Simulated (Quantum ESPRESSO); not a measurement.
Write the native input for Quantum ESPRESSO 7.5 that does the following.

| Property | Result |
| --- | --- |
| Task | band structure |
| Functional | PBEsol |
| Potentials or basis | GBRV 1.5 PBEsol |
| Cutoff | 612 eV |
| Density cutoff | 4898 eV |
| k mesh | 9 × 9 × 9 |
| Occupations | fermi-dirac, width 0.05 eV |
| Spin | no spin polarisation |
| Mixing beta | 0.5 |
| Most SCF iterations | 120 |
| SCF threshold | 4e-10 Ry |

The system is TiRh.

```
Rh Ti
1.0
     3.11520    0.00000    0.00000
     0.00000    3.11520    0.00000
     0.00000    0.00000    3.11520
Rh Ti
1 1
Direct
  0.00000 0.00000 0.00000
  0.50000 0.50000 0.50000
```

The cell comes from a database or a generator and needn't be the stable form of this composition.

These files were run (other wordings do the same):

pw.in

```
&CONTROL
  calculation = 'scf'
  prefix = 'pwscf'
  outdir = './tmp'
  pseudo_dir = './pseudo'
  tprnfor = .true.
  tstress = .true.
  disk_io = 'low'
/
&SYSTEM
  ibrav = 0
  nat = 2
  ntyp = 2
  ecutwfc = 45
  ecutrho = 360
  nbnd = 21
  occupations = 'smearing'
  smearing = 'fd'
  degauss = 0.00367493
/
&ELECTRONS
  conv_thr = 4d-10
  electron_maxstep = 120
  mixing_beta = 0.5
/
ATOMIC_SPECIES
Rh   102.9055 rh_pbesol_v1.4.uspp.F.UPF
Ti    47.8670 ti_pbesol_v1.4.uspp.F.UPF
CELL_PARAMETERS angstrom
   3.1152020000    0.0000000000    0.0000000000
   0.0000000000    3.1152020000    0.0000000000
   0.0000000000    0.0000000000    3.1152020000
ATOMIC_POSITIONS crystal
Rh     0.0000000000    0.0000000000    0.0000000000
Ti     0.5000000000    0.5000000000    0.5000000000
K_POINTS automatic
9 9 9 0 0 0
```

bands.in

```
&CONTROL
  calculation = 'bands'
  prefix = 'pwscf'
  outdir = './tmp'
  pseudo_dir = './pseudo'
  disk_io = 'low'
  verbosity = 'high'
/
&SYSTEM
  ibrav = 0
  nat = 2
  ntyp = 2
  ecutwfc = 45
  ecutrho = 360
  nbnd = 21
  occupations = 'smearing'
  smearing = 'fd'
  degauss = 0.00367493
/
&ELECTRONS
  conv_thr = 1d-08
  electron_maxstep = 120
  mixing_beta = 0.5
  diago_full_acc = .true.
  startingwfc = 'random'
/
ATOMIC_SPECIES
Rh   102.9055 rh_pbesol_v1.4.uspp.F.UPF
Ti    47.8670 ti_pbesol_v1.4.uspp.F.UPF
CELL_PARAMETERS angstrom
   3.1152020000    0.0000000000    0.0000000000
   0.0000000000    3.1152020000    0.0000000000
   0.0000000000    0.0000000000    3.1152020000
ATOMIC_POSITIONS crystal
Rh     0.0000000000    0.0000000000    0.0000000000
Ti     0.5000000000    0.5000000000    0.5000000000
K_POINTS crystal
60
 0.0000000000  0.0000000000  0.0000000000 1
 0.0000000000  0.0714285714  0.0000000000 1
 0.0000000000  0.1428571429  0.0000000000 1
 0.0000000000  0.2142857143  0.0000000000 1
 0.0000000000  0.2857142857  0.0000000000 1
 0.0000000000  0.3571428571  0.0000000000 1
 0.0000000000  0.4285714286  0.0000000000 1
 0.0000000000  0.5000000000  0.0000000000 1
 0.0714285714  0.5000000000  0.0000000000 1
 0.1428571429  0.5000000000  0.0000000000 1
 0.2142857143  0.5000000000  0.0000000000 1
 0.2857142857  0.5000000000  0.0000000000 1
 0.3571428571  0.5000000000  0.0000000000 1
 0.4285714286  0.5000000000  0.0000000000 1
 0.5000000000  0.5000000000  0.0000000000 1
 0.4545454545  0.4545454545  0.0000000000 1
 0.4090909091  0.4090909091  0.0000000000 1
 0.3636363636  0.3636363636  0.0000000000 1
 0.3181818182  0.3181818182  0.0000000000 1
 0.2727272727  0.2727272727  0.0000000000 1
 0.2272727273  0.2272727273  0.0000000000 1
 0.1818181818  0.1818181818  0.0000000000 1
 0.1363636364  0.1363636364  0.0000000000 1
 0.0909090909  0.0909090909  0.0000000000 1
 0.0454545455  0.0454545455  0.0000000000 1
 0.0000000000  0.0000000000  0.0000000000 1
 0.0357142857  0.0357142857  0.0357142857 1
 0.0714285714  0.0714285714  0.0714285714 1
 0.1071428571  0.1071428571  0.1071428571 1
 0.1428571429  0.1428571429  0.1428571429 1
 0.1785714286  0.1785714286  0.1785714286 1
 0.2142857143  0.2142857143  0.2142857143 1
 0.2500000000  0.2500000000  0.2500000000 1
 0.2857142857  0.2857142857  0.2857142857 1
 0.3214285714  0.3214285714  0.3214285714 1
 0.3571428571  0.3571428571  0.3571428571 1
 0.3928571429  0.3928571429  0.3928571429 1
 0.4285714286  0.4285714286  0.4285714286 1
 0.4642857143  0.4642857143  0.4642857143 1
 0.5000000000  0.5000000000  0.5000000000 1
 0.4545454545  0.5000000000  0.4545454545 1
 0.4090909091  0.5000000000  0.4090909091 1
 0.3636363636  0.5000000000  0.3636363636 1
 0.3181818182  0.5000000000  0.3181818182 1
 0.2727272727  0.5000000000  0.2727272727 1
 0.2272727273  0.5000000000  0.2272727273 1
 0.1818181818  0.5000000000  0.1818181818 1
 0.1363636364  0.5000000000  0.1363636364 1
 0.0909090909  0.5000000000  0.0909090909 1
 0.0454545455  0.5000000000  0.0454545455 1
 0.0000000000  0.5000000000  0.0000000000 1
 0.5000000000  0.5000000000  0.0000000000 1
 0.5000000000  0.5000000000  0.0625000000 1
 0.5000000000  0.5000000000  0.1250000000 1
 0.5000000000  0.5000000000  0.1875000000 1
 0.5000000000  0.5000000000  0.2500000000 1
 0.5000000000  0.5000000000  0.3125000000 1
 0.5000000000  0.5000000000  0.3750000000 1
 0.5000000000  0.5000000000  0.4375000000 1
 0.5000000000  0.5000000000  0.5000000000 1
```

Potentials or basis: GBRV 1.5 PBEsol.

The run is started by

```bash
$ OMP_NUM_THREADS=1 mpirun -n 2 pw.x -nk 2 -in pw.in > pw.out
$ OMP_NUM_THREADS=1 mpirun -n 2 pw.x -nk 2 -in bands.in > bands.out
```

Results of the run:

```json
{"Pressure": "-8.0 GPa", "Band gap on the k mesh": "none (metal or under the smearing width)"}
```

Run time: 21 s on 2 MPI ranks on Arm Neoverse V1, with other jobs on the host, peak memory 0.28 GiB a rank.
